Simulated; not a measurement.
# Nudged elastic band run: HfW8C8Cl4

input.yaml

```yaml
crystal:
  lattice:
    - [5.8034, 0.0, 0.0]
    - [-2.9017, 5.025892, 0.0]
    - [0.0, 0.0, 18.2429]
  atoms:
    - { symbol: W, position: [0.0, 0.0, 0.0548158] }
    - { symbol: C, position: [0.33320688, 0.16661072, 0.12713276] }
    - { symbol: W, position: [1.231e-05, -6.551e-05, 0.21166065] }
    - { symbol: C, position: [0.33407792, 0.16710972, 0.27229686] }
    - { symbol: W, position: [0.0, 0.5, 0.0548158] }
    - { symbol: C, position: [0.33335371, 0.66668213, 0.12709858] }
    - { symbol: W, position: [-0.00035541, 0.4998608, 0.21134071] }
    - { symbol: C, position: [0.33325142, 0.66647647, 0.27192439] }
    - { symbol: W, position: [0.5, 0.0, 0.0548158] }
    - { symbol: C, position: [0.8334515, 0.16666369, 0.12714434] }
    - { symbol: W, position: [0.50009927, 0.00033116, 0.21121878] }
    - { symbol: C, position: [0.83279658, 0.16671824, 0.27227887] }
    - { symbol: W, position: [0.5, 0.5, 0.0548158] }
    - { symbol: C, position: [0.83342276, 0.66678384, 0.12713739] }
    - { symbol: W, position: [0.50022798, 0.49989914, 0.21123807] }
    - { symbol: C, position: [0.83285328, 0.66592586, 0.27237817] }
    - { symbol: Hf, position: [0.02737173, 0.63518193, 0.49569994] }
    - { symbol: Cl, position: [-0.33545902, 0.33870404, 0.42944969] }
    - { symbol: Cl, position: [0.38319646, 0.69677611, 0.42632646] }
    - { symbol: Cl, position: [0.0242856, 1.03139246, 0.50001901] }
    - { symbol: Cl, position: [0.03605904, 0.51486431, 0.61675145] }
basis:
  ecutwfc: 420.0
kpoints:
  mp_grid: { grid: [3, 3, 1] }
hamiltonian:
  xc: pbe
  dispersion: d3bj
  pseudopotentials: { kind: paw, paw: { folder: soft_1 } }
scf:
  occupations: { method: gaussian, width: 0.15 }
  lower_state_search: "off"
neb:
  images: 5
  f_tol: 0.05
  initial_path: idpp
  max_iterations: 68
  constraints: [{ sites: [0, 4, 8, 12] }]
  final_atoms:
    - { symbol: W, position: [0.0, 0.0, 0.05481585] }
    - { symbol: C, position: [0.33306303, 0.16615336, 0.12686574] }
    - { symbol: W, position: [0.00218062, 0.00361403, 0.21021644] }
    - { symbol: C, position: [0.33672962, 0.1763152, 0.27257321] }
    - { symbol: W, position: [-1.0e-08, 0.49999998, 0.05481585] }
    - { symbol: C, position: [0.33352816, 0.6672754, 0.12734222] }
    - { symbol: W, position: [0.00394822, 0.50051753, 0.20973533] }
    - { symbol: C, position: [0.33305309, 0.66532363, 0.27932548] }
    - { symbol: W, position: [0.5, 0.0, 0.05481585] }
    - { symbol: C, position: [0.83139126, 0.16494446, 0.12647094] }
    - { symbol: W, position: [0.49902107, -0.00083767, 0.21295562] }
    - { symbol: C, position: [0.84425135, 0.17514546, 0.2719924] }
    - { symbol: W, position: [0.49999999, 0.49999998, 0.05481585] }
    - { symbol: C, position: [0.83341616, 0.66692454, 0.12771554] }
    - { symbol: W, position: [0.49795516, 0.50221348, 0.210043] }
    - { symbol: C, position: [0.83581229, 0.66669565, 0.2754712] }
    - { symbol: Hf, position: [0.29079147, 0.67807203, 0.40528598] }
    - { symbol: Cl, position: [-0.13529337, 0.67399181, 0.36939461] }
    - { symbol: Cl, position: [0.30287365, 0.29743361, 0.43564017] }
    - { symbol: Cl, position: [0.6800551, 1.04127666, 0.44501723] }
    - { symbol: Cl, position: [0.06126669, 0.66860972, 0.51490934] }
  order_check: true
```

Run as:

```bash
$ dft run input.yaml --threads 4 --pin off --max-ram 10240MiB --backend cpu --events-out ev --progress --plain --runs-dir out
```

Output, in part (warnings, iteration lines):

```
NEB end point (image 0): max|allowed force component| = 2.342e-2 eV/Å (the criterion of neb.relax_end_points is 1.000e-2)
NEB end point (image 6): max|allowed force component| = 1.347e-2 eV/Å (the criterion of neb.relax_end_points is 1.000e-2)
NEB iter   1: max|band force component| = 6.456e0 eV/Å  barrier→ = 2.8768 eV  barrier← = 3.5138 eV  Δτ_max = 0.2000 Å  (95 SCF iters)
NEB iter   2: max|band force component| = 1.542e0 eV/Å  barrier→ = 1.5177 eV  barrier← = 2.1548 eV  Δτ_max = 0.1992 Å  (54 SCF iters)
NEB iter   3: max|band force component| = 8.822e-1 eV/Å  barrier→ = 1.0220 eV  barrier← = 1.6590 eV  Δτ_max = 0.1958 Å  (51 SCF iters)
NEB iter   4: max|band force component| = 5.091e-1 eV/Å  barrier→ = 0.8500 eV  barrier← = 1.4870 eV  Δτ_max = 0.1995 Å  (47 SCF iters)
NEB iter   5: max|band force component| = 6.372e-1 eV/Å  barrier→ = 0.7883 eV  barrier← = 1.4254 eV  Δτ_max = 0.0993 Å  (48 SCF iters)
NEB iter   6: max|band force component| = 6.760e-1 eV/Å  barrier→ = 0.7488 eV  barrier← = 1.3858 eV  Δτ_max = 0.0505 Å  (43 SCF iters)
NEB iter   7: max|band force component| = 3.334e-1 eV/Å  barrier→ = 0.7381 eV  barrier← = 1.3751 eV  CI = image 2  Δτ_max = 0.1000 Å  (41 SCF iters)
NEB iter   8: max|band force component| = 2.278e-1 eV/Å  barrier→ = 0.7205 eV  barrier← = 1.3575 eV  CI = image 2  Δτ_max = 0.1000 Å  (43 SCF iters)
[... lines left out ...]
NEB iter  68: max|band force component| = 3.243e-1 eV/Å  barrier→ = 0.5013 eV  barrier← = 1.1383 eV  CI = image 2  Δτ_max = 0.2000 Å  (35 SCF iters)
Error: NEB band did not converge after 68 iterations: max|band force component| = 3.24e-1 eV/Å (threshold 5.0e-2), which iteration 22 met ahead of a move of the climbing image (`neb.f_tol`); raise `neb.max_iterations` in a new run, which can start from the last band evaluated (`neb.initial_path`, …
```

The run ended unconverged. The band force fell under the threshold earlier too, but the program's further tests of the path sent the band on. The band didn't meet its force threshold, so its energies are provisional: the largest band force was still 0.32 eV/Å, and over the last iterations the top stayed at 0.50 eV. Neighbouring images lie up to 3.0 Å apart, so the band is torn or far too coarse. Limits of this set-up: coarse k mesh, slab without dipole correction, a typed lattice constant that wasn't relaxed here.

Final band (atoms are numbered from 1 in the order of the input):

```
image  path coordinate (Å)  energy (eV)  W7–Hf17 (Å)  C8–Hf17 (Å)  W11–Hf17 (Å)
    0                 0.00         0.00         5.24         4.42          5.76
    1                 2.69         0.15         5.64         4.90          6.27
    2                 5.39         0.50         5.43         4.68          6.13
    3                 8.28         0.00         5.23         4.30          5.70
    4                11.18         0.13         5.15         4.12          5.41
    5                14.14         0.30         4.80         3.79          4.98
    6                17.14        -0.64         3.85         2.32          3.87
```

Time of the run: 94 min on 4 threads of Arm Neoverse V1, on a shared host, peak memory 3.6 GiB.
